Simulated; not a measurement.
Geometry optimisation: input, command and trajectory.

```yaml
crystal:
  lattice:
    - [4.2548665395, 0.0, 0.0]
    - [-2.1274332697, 3.6848225129, 0.0]
    - [0.0, 0.0, 5.0392828024]
  atoms:
    - { symbol: Sr, position: [0.0, 0.0, 0.0024425028] }
    - { symbol: Ga, position: [0.6666666667, 0.3333333333, 0.5576381771] }
    - { symbol: Ge, position: [0.3333333333, 0.6666666667, 0.4401874381] }
    - { symbol: H, position: [0.6666666667, 0.3333333333, 0.9040318819] }
basis:
  ecutwfc: 500
kpoints:
  mp_grid: { grid: [9, 9, 6] }
hamiltonian:
  xc: r2scan
scf:
  occupations: { method: gaussian, width: 0.02 }
output:
  forces: true
  stress: true
  eigenvalues: true
  write_density: true
  write_potential: true
  elf: true
  volumetric_format: npy
relax:
  adjacent_minimum: "off"
  f_tol: 0.01
  max_steps: 30
  cell: { stress_tol: 0.1, fix: [volume] }
```

```bash
dft run input.yaml --threads 1 --pin off --max-ram 2560MiB --backend cpu --events-out ev --progress --plain --runs-dir out
```

Method: DFT r2SCAN, scalar-relativistic, plane waves, PAW.

The volume is held at 1.03 times that of the relaxed cell.

Of 6 frames 5 are shown, positions in Å and forces in eV/Å; the SCF threshold varies from step to step. Steps run on the plane waves of an earlier cell, with a Pulay correction in the pressure. The basis is chosen afresh for the last frame, the zero of the energies, and at times for earlier ones too; energy and pressure step there, also at an unchanged geometry. The mark taken_back stands on steps that the optimiser undid.

```xyz
4
Lattice="4.2549 0.0000 0.0000 -2.1274 3.6848 0.0000 0.0000 0.0000 5.0393" Properties=species:S:1:pos:R:3:forces:R:3 pbc="T T T" step=1 free_energy_over_end_meV_per_atom=0.40 pressure_GPa=-1.60
Sr    0.0000    0.0000    0.0123    0.0000    0.0000    0.0000
Ga    2.1274    1.2283    2.8101    0.0000    0.0000    0.0482
Ge    0.0000    2.4565    2.2182    0.0000    0.0000    0.0105
H     2.1274    1.2283    4.5557    0.0000    0.0000   -0.0586
4
Lattice="4.2367 0.0000 0.0000 -2.1184 3.6691 0.0000 0.0000 0.0000 5.0825" Properties=species:S:1:pos:R:3:forces:R:3 pbc="T T T" step=2 free_energy_over_end_meV_per_atom=0.06 pressure_GPa=-1.35
Sr    0.0000    0.0000    0.0115    0.0000    0.0000    0.0240
Ga    2.1184    1.2230    2.8440    0.0000    0.0000   -0.0352
Ge    0.0000    2.4461    2.2414    0.0000    0.0000    0.0128
H     2.1184    1.2230    4.5819    0.0000    0.0000   -0.0016
4
Lattice="4.2379 0.0000 0.0000 -2.1189 3.6701 0.0000 0.0000 0.0000 5.0798" Properties=species:S:1:pos:R:3:forces:R:3 pbc="T T T" step=3 free_energy_over_end_meV_per_atom=0.25 pressure_GPa=-1.35 taken_back
Sr    0.0000    0.0000    0.0372    0.0000    0.0000   -0.0733
Ga    2.1189    1.2234    2.8322    0.0000    0.0000    0.0444
Ge    0.0000    2.4467    2.2334    0.0000    0.0000    0.0365
H     2.1189    1.2234    4.5707    0.0000    0.0000   -0.0074
4
Lattice="4.2406 0.0000 0.0000 -2.1203 3.6725 0.0000 0.0000 0.0000 5.0732" Properties=species:S:1:pos:R:3:forces:R:3 pbc="T T T" step=4 free_energy_over_end_meV_per_atom=0.01 pressure_GPa=-1.39
Sr    0.0000    0.0000    0.0168    0.0000    0.0000    0.0017
Ga    2.1203    1.2242    2.8324    0.0000    0.0000    0.0113
Ge    0.0000    2.4483    2.2412    0.0000    0.0000   -0.0163
H     2.1203    1.2242    4.5706    0.0000    0.0000    0.0032
4
Lattice="4.2403 0.0000 0.0000 -2.1202 3.6722 0.0000 0.0000 0.0000 5.0739" Properties=species:S:1:pos:R:3:forces:R:3 pbc="T T T" step=6 free_energy_over_end_meV_per_atom=0.00 pressure_GPa=-1.39
Sr    0.0000    0.0000    0.0173    0.0000    0.0000   -0.0005
Ga    2.1202    1.2241    2.8340    0.0000    0.0000    0.0031
Ge    0.0000    2.4482    2.2386    0.0000    0.0000   -0.0001
H     2.1202    1.2241    4.5723    0.0000    0.0000   -0.0025
```

The run took 3.2 min on 1 thread of Arm Neoverse V2 (shared host), peak memory 0.58 GiB.